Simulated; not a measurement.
A crystal relaxed with r2SCAN in a PAW code has space group Fd-3m:1 (No. 227) and a = 11.555 Å.

```json
{"atom": "Xx", "site": "16d", "x": "0.1250", "y": "0.8750", "z": "0.3750"}
{"atom": "Cd", "site": "8a", "x": "0.2500", "y": "0.2500", "z": "0.2500"}
{"atom": "Se", "site": "32e", "x": "0.3827", "y": "0.1173", "z": "0.1173"}
```

r2SCAN gives a direct gap of 1.09 eV at Γ. With HSE06 the gap is 1.52 eV and direct, at Γ. With PBE the gap is 0.62 eV and direct, at Γ. Meshes: r2SCAN 4×4×4, HSE06 2×2×2, PBE 4×4×4. r2SCAN's ε∞ is 6.5 in all directions.

Question: Which element is Xx?
A. Y
B. La
C. Lu
D. Sc

Answer: C. Xx is Lu: Lu₂CdSe₄ (Fd-3m) from a database of computed structures. Around Lu lie 6 Se at 2.80 Å; around Cd lie 4 Se at 2.66 Å; around Se lie 1 Cd at 2.66 Å and 3 Lu at 2.80 Å.

The values are computed, spin-unpolarised, and not measurements.

The runs are scalar-relativistic, without spin-orbit coupling.

The meshes of the hybrids are coarse, so their gaps aren't converged to the digits shown.

For a response run the program warns that the ground state's bands aren't all converged, so ε∞ carries an extra error.

Run times: 7 timed runs behind this (inputs of 14 atoms) needed 12 s to 5.2 min of wall time each (median 41 s), on one NVIDIA H100 GPU, with 2 threads of AMD EPYC 7R13 (Zen 3). The hosts were shared with other jobs. The program was a development build.
